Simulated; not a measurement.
## What DFT gives for KHO

```
K H O
1.0
     5.90693    0.00000    0.00000
     0.00000    3.94462    0.00000
    -2.68841    0.00000    7.24438
K H O
4 4 4
Direct
  0.76400 0.25700 0.05900
  0.73600 0.75700 0.44100
  0.23600 0.74300 0.94100
  0.26400 0.24300 0.55900
  0.30600 0.13900 0.23700
  0.19400 0.63900 0.26300
  0.69400 0.86100 0.76300
  0.80600 0.36100 0.73700
  0.44500 0.26400 0.21100
  0.05500 0.76400 0.28900
  0.55500 0.73600 0.78900
  0.94500 0.23600 0.71100
```

The numbers come from plane-wave PAW DFT: PBE, no spin polarisation, 420 eV, 5×7×4 Γ-centred k points, fermi-dirac occupations (width 0.1 eV). Nothing was relaxed.

Question: Where is the largest force?

Answer: The largest is on O9 (and as large on other atoms): 2.42 eV/Å, components (-2.16, -0.94, 0.56). It makes 6° with the line to a nearest neighbour, H5 at 1.04 Å, pointing towards it.

Question: Which element gives electrons and which takes them?

Answer: Bader charges in e: K +0.82, H +0.46, O -1.28. In the mean K gives up most and O takes most.

Question: What do density and ELF say about some of the short contacts?

Answer: H–O at 1.04 Å: least valence density 2.01 e/Å³ and ELF 0.96 there, a shared, covalent-like contact. K–O at 2.54 Å: least valence density 0.17 e/Å³ and ELF 0.05 there, a closed-shell (ionic or weak) contact. K–H at 2.62 Å: least valence density 0.06 e/Å³ and ELF 0.02 there, a closed-shell (ionic or weak) contact. Both are smooth PAW fields, read partly inside the augmentation spheres.

Question: What is the formation energy?

Answer: -1.29 eV an atom against the elements' usual phases (free molecules for gases, crystals otherwise, with no correction for O₂ or N₂), so it is bound against them; other compounds may still compete. Relaxing would lower it.

Question: Is there a gap, and of what kind?

Answer: The gap is 3.72 eV, direct at the points sampled.

Origin: a database entry at a rescaled volume. Caveats: forces this large suggest misplaced atoms in the database entry; atoms or cell far from equilibrium.

The run behind this (12 atoms in its input) took 2.1 min of wall time on one thread (processor not recorded). The program was a development build.
